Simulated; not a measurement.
## Ionic part of the dielectric constant of TlCl at 6 GPa, mode by mode

Theory: DFT PBE+D3(BJ), scalar-relativistic, plane waves, PAW. Cutoff 420 eV, 8×8×8 k-points (Γ-centred), fixed occupations. No spin polarisation. Phonons by linear response, acoustic sum rule imposed.

Symmetry: Fm-3m, No. 225, cubic system. Conventional cell: a = 6.045 Å, b = 6.045 Å, c = 6.045 Å, α = 90.00°, β = 90.00°, γ = 90.00°. Tl (site symmetry m-3m) is surrounded by 6 Cl at 3.02 Å. Cl (site symmetry m-3m) is surrounded by 6 Tl at 3.02 Å.

Spin–orbit coupling is left out, which matters for heavy elements. Other phases may be more stable at this pressure.

The primitive cell has V = 55.24 Å³ and ε∞,yy = 5.457. Each polar mode adds Δε = (4.92064×10⁷/V)·S/ν² along y, with S its oscillator strength in e²/amu, ν in cm⁻¹ and V in Å³.

Question: From these modes, find each Δε and ε0,yy.
| ν (cm⁻¹) | S_yy (e²/amu) |
| --- | --- |
| 128.0 | 0.1307 |

Answer:
```tsv
ν (cm⁻¹)	Δε
128.0	7.11
```

The sum is 7.105, so ε0,yy = 12.56; the run's tensor has 12.56.

Question: Where do the longitudinal modes lie for a wave vector along y?

Answer: At 194 cm⁻¹. The Lyddane–Sachs–Teller product Π(ν_LO/ν_TO)² = 2.30 matches ε0/ε∞ = 2.30.

This rock-salt form isn't the usual stable structure of the compound at low pressure.

Run time: the PBE+D3(BJ) phonon run behind this took 32 s of wall time on one thread (processor not recorded). The program was a development build.
